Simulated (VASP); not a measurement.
PbAu2:

```
Pb Au
1.0
     0.00000    3.96350    3.96350
     3.96350    0.00000    3.96350
     3.96350    3.96350    0.00000
Pb Au
2 4
Direct
  0.75000 0.75000 0.75000
  0.50000 0.50000 0.50000
  0.12500 0.62500 0.12500
  0.12500 0.12500 0.62500
  0.62500 0.12500 0.12500
  0.12500 0.12500 0.12500
```

* Program: VASP 6.6.1
* Task: relaxation of cell and atoms
* Functional: BLYP
* Dispersion: D3(BJ)
* Potentials or basis: VASP PAW PBE potentials, release 64 (Pb_d, Au)
* Cutoff: 600 eV
* k mesh: 6 × 6 × 6
* Occupations: fermi-dirac, width 0.05 eV
* Spin: no spin polarisation

At the start: pressure 5.1 GPa; volume 20.75 Å³/atom.

Q: How do energy, volume and symmetry change on relaxing?

A: Over 3 steps the energy falls by 15.8 meV/atom and the volume is 21.80 Å³/atom (+5.0 %); space group Fd-3m (No. 227, to 0.05 Å).

The path:
| step | energy change (eV) | largest force (eV/Å) | pressure (GPa) | volume (Å³) |
| --- | --- | --- | --- | --- |
| 1 | 0.0000 | 0.0000 | 5.13 | 124.53 |
| 2 | -0.0200 | 0.0000 | -3.72 | 136.90 |
| 3 | -0.0948 | 0.0000 | -0.03 | 130.81 |

Final structure:
```
Pb Au
1.0
     0.00000    4.02901    4.02901
     4.02901    0.00000    4.02901
     4.02901    4.02901    0.00000
Pb Au
2 4
Direct
  0.75000 0.75000 0.75000
  0.50000 0.50000 0.50000
  0.12500 0.62500 0.12500
  0.12500 0.12500 0.62500
  0.62500 0.12500 0.12500
  0.12500 0.12500 0.12500
```

Caveat: the PAW data sets were made with another functional, which shifts forces and pressure a little; pairwise dispersion overbinds metals, which lowers pressure and volume.

The BLYP+D3(BJ) cell relaxation behind this (6 atoms in its input) took 5.4 min of wall time on one MPI rank of Intel Xeon Platinum 8375C (Ice Lake). The command was `mpirun -np 1 vasp_std > vasp.out`. The host was shared with other jobs.
